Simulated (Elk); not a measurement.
**Eigenvalues along a path: a virtual crystal with nuclear charges 39.85, 29.00**

```
cell (Å)
  3.2527 0.0000 0.0000
  0.0000 3.2527 0.0000
  0.0000 0.0000 3.2527
atom  nuclear charge  fractional position
  1  39.85  0.5000 0.5000 0.5000
  2  29.00  0.0000 0.0000 0.0000
```

The cell is Materials Project entry mp-2210, used as a structure alone.

Computed with Elk 11.2.3 (with local patches); functional LDA, scalar-relativistic. Settings: a Γ-centred 10×10×10 k mesh, Fermi–Dirac smearing of 0.054 eV, R·Kmax = 7.5, lmax = 8, sphere radii Z=39.85 2.62, Cu 2.42 bohr, no spin polarisation. Methods: all-electron APW+lo with Dirac cores.

This run: nuclear charge of Zr moved to 39.85.

Fractional nuclear charges stand for the mean of neighbouring elements (virtual-crystal approximation).

Elk's basis wasn't converged run by run.

Path points, in fractions of the reciprocal vectors: Γ (0.000, 0.000, 0.000), X (0.000, 0.500, 0.000), M (0.500, 0.500, 0.000), R (0.500, 0.500, 0.500). The distance column jumps between branches of the path. Levels in eV from the Fermi level; bands 8 to 20, counted from the lowest band of the run. The gap is zero.

```
# k(1/Å) point b8 b9 b10 b11 b12 b13 b14 b15 b16 b17 b18 b19 b20
0.000 Γ -7.28 -4.22 -4.22 -3.15 -3.15 -3.15 -0.06 -0.06 4.20 4.20 4.20 6.90 6.90
0.193 - -7.09 -4.16 -4.14 -3.15 -3.15 -3.14 -0.09 -0.01 3.63 3.63 4.19 6.29 7.62
0.386 - -6.55 -4.02 -3.96 -3.17 -3.17 -3.10 -0.20 -0.03 2.66 2.66 4.16 5.29 9.04
0.580 - -5.74 -3.82 -3.75 -3.18 -3.18 -3.06 -0.50 -0.35 1.83 1.83 4.13 4.99 10.64
0.773 - -4.76 -3.63 -3.62 -3.19 -3.19 -3.03 -1.44 -0.50 1.30 1.30 4.09 5.51 10.71
0.966 X -4.07 -3.69 -3.56 -3.20 -3.20 -3.02 -2.05 -0.56 1.11 1.11 4.07 5.94 10.45
1.159 - -4.09 -3.74 -3.54 -3.23 -3.08 -2.97 -2.11 -0.37 1.13 1.28 3.94 5.92 10.51
1.352 - -4.26 -3.88 -3.38 -3.32 -3.23 -2.31 -2.23 0.14 1.11 1.70 3.60 5.84 10.30
1.545 - -4.55 -4.04 -3.44 -3.40 -3.07 -2.29 -1.35 0.74 0.98 2.25 3.26 5.66 9.63
1.739 - -4.80 -4.14 -3.54 -3.53 -2.80 -2.24 -0.30 0.77 1.01 2.73 3.02 5.51 9.12
1.932 M -4.90 -4.18 -3.57 -3.57 -2.70 -2.17 0.54 0.66 0.66 2.94 2.94 5.52 8.94
2.159 - -4.78 -4.13 -3.54 -3.49 -2.82 -2.32 -0.34 0.63 1.14 2.72 3.00 5.49 8.78
2.387 - -4.74 -3.96 -3.46 -3.30 -3.10 -2.84 -0.76 0.50 1.05 2.34 3.18 5.59 8.32
2.615 - -5.35 -3.84 -3.48 -3.35 -3.19 -3.12 -0.40 0.30 0.95 2.24 3.46 5.93 7.91
2.842 - -6.30 -3.96 -3.85 -3.24 -3.19 -3.07 -0.12 0.11 1.83 2.66 3.80 6.40 7.55
3.070 - -7.02 -4.14 -4.12 -3.17 -3.16 -3.12 -0.07 -0.02 3.35 3.55 4.09 6.76 7.17
3.298 Γ -7.28 -4.22 -4.22 -3.15 -3.15 -3.15 -0.06 -0.06 4.20 4.20 4.20 6.90 6.90
3.537 - -6.99 -4.12 -4.12 -3.17 -3.17 -3.11 -0.04 -0.04 3.22 3.78 3.78 7.21 7.21
3.776 - -6.20 -3.87 -3.87 -3.24 -3.24 -3.08 0.06 0.06 1.89 2.83 2.83 7.84 7.84
4.015 - -5.11 -3.58 -3.58 -3.35 -3.35 -3.27 0.18 0.18 1.45 1.97 1.97 8.18 8.45
4.254 - -4.02 -3.60 -3.45 -3.45 -3.32 -3.32 -0.32 -0.32 2.17 2.17 2.17 7.25 8.88
4.493 - -3.75 -3.49 -3.49 -3.15 -3.13 -3.13 -1.21 -1.21 3.25 3.25 3.73 5.23 8.91
4.732 - -3.59 -3.46 -3.46 -2.92 -2.92 -2.62 -1.98 -1.98 3.15 4.65 4.65 5.96 8.14
4.971 R -3.44 -3.44 -3.44 -2.68 -2.68 -2.43 -2.43 -2.43 2.38 5.68 5.68 7.25 7.25
5.198 - -3.55 -3.52 -3.44 -3.01 -2.91 -2.40 -2.16 -1.97 3.09 4.45 4.92 6.71 6.94
5.426 - -3.78 -3.69 -3.44 -3.29 -3.17 -2.36 -1.67 -1.28 2.89 3.48 4.80 5.55 6.61
5.653 - -4.01 -3.76 -3.46 -3.41 -3.26 -2.31 -1.60 -0.50 1.54 2.80 4.07 6.31 7.19
5.881 - -4.09 -3.77 -3.53 -3.35 -3.23 -2.24 -2.23 0.28 0.45 2.70 3.22 6.05 9.70
6.109 - -4.08 -3.73 -3.55 -3.25 -3.10 -2.91 -2.13 -0.29 0.88 1.58 3.85 5.94 10.58
6.336 X -4.07 -3.69 -3.56 -3.20 -3.20 -3.02 -2.05 -0.56 1.11 1.11 4.07 5.94 10.45
7.702 R -3.44 -3.44 -3.44 -2.68 -2.68 -2.43 -2.43 -2.43 2.38 5.68 5.68 7.25 7.25
7.944 - -3.52 -3.50 -3.50 -3.31 -2.69 -2.22 -2.10 -2.10 3.16 3.98 5.65 6.65 6.65
8.185 - -4.12 -3.75 -3.56 -3.56 -2.70 -2.16 -1.26 -1.26 2.08 5.03 5.32 5.32 5.60
8.427 - -4.69 -4.04 -3.57 -3.57 -2.70 -2.17 -0.12 -0.12 0.92 3.84 3.84 5.54 7.33
8.668 M -4.90 -4.18 -3.57 -3.57 -2.70 -2.17 0.54 0.66 0.66 2.94 2.94 5.52 8.94
```

Run time: the Elk run behind this (2 atoms in its input) took 32 s (wall time) on one thread of Arm Neoverse N1. Launch command: `OMP_NUM_THREADS=1 elk`. The host was shared with other jobs, which can slow a run.
